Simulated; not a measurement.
**Stress against strain in CoO**

```
CELL_PARAMETERS angstrom
-1.50800 1.50800 2.10725
1.50800 -1.50800 2.10725
1.50800 1.50800 -2.10725
ATOMIC_POSITIONS crystal
Co 0.00000 0.00000 0.00000
O 0.50000 0.50000 0.00000
```

Atom numbers follow the list: Co1, O2.

The cell is COD entry 1528838, as deposited and not checked against the literature; nothing was relaxed.

Semilocal functionals without U often leave such compounds metallic or with too small a gap, and the real magnetic order may differ.

The magnetic state is the one reached from the start moments; no search over orders was made, so it needn't be the ground state.

The calculation used an electronic-structure code, DFT, PBE, all-electron LAPW, scalar-relativistic.

Settings: a Γ-centred 13×13×15 k mesh, Fermi–Dirac smearing of 0.03 eV, basis error target 1 meV/atom, spin-polarised from start moments Co1 2 μB; this mesh doesn't keep the crystal's whole symmetry, which leaves small spurious terms.

The strain is applied along the Cartesian axes of the cell as listed (the other components stay zero). Fractional coordinates are held (clamped ions).

σ is the change of stress from the unstrained cell, whose pressure is -0.03 GPa (positive in compression); in σ tension is positive, so slopes are stress–strain coefficients at that pressure. In a metal the k mesh adds noise.

Only quantities that a quadratic follows smoothly over the whole series are listed; rougher ones are left out.

```
    εzz  σzz (GPa)  σxx (GPa)
-0.0300      -5.85      -5.71
-0.0200      -3.72      -3.83
-0.0100      -1.79      -1.88
 0.0000       0.00       0.00
 0.0200       3.06       3.44
 0.0300       4.50       5.00
```

Fit the series and read off the stiffness at zero strain.

Least-squares fits y = p0 + p1 x + p2 x² to the rows give σzz (GPa): p1 = 172, p2 = -750; σxx (GPa): p1 = 180, p2 = -370. So C33 = 172 GPa and C13 = 180 GPa, for these axes.

One run, at εzz = 0.0100, is withheld. Predict its row.

The fits give 1.63, 1.73; the run gave 1.59, 1.78.

Run times: 7 timed runs behind this (inputs of 2 atoms) needed 5.2 to 6 min of wall time each (median 5.5 min), on one thread of Arm Neoverse V2 (where recorded). Launch command of the longest: `dft run input.yaml --threads 1 --pin off --max-ram 3072MiB --backend cpu --events-out ev --progress --plain --runs-dir out`. Some hosts were shared with other jobs. The program was a development build.
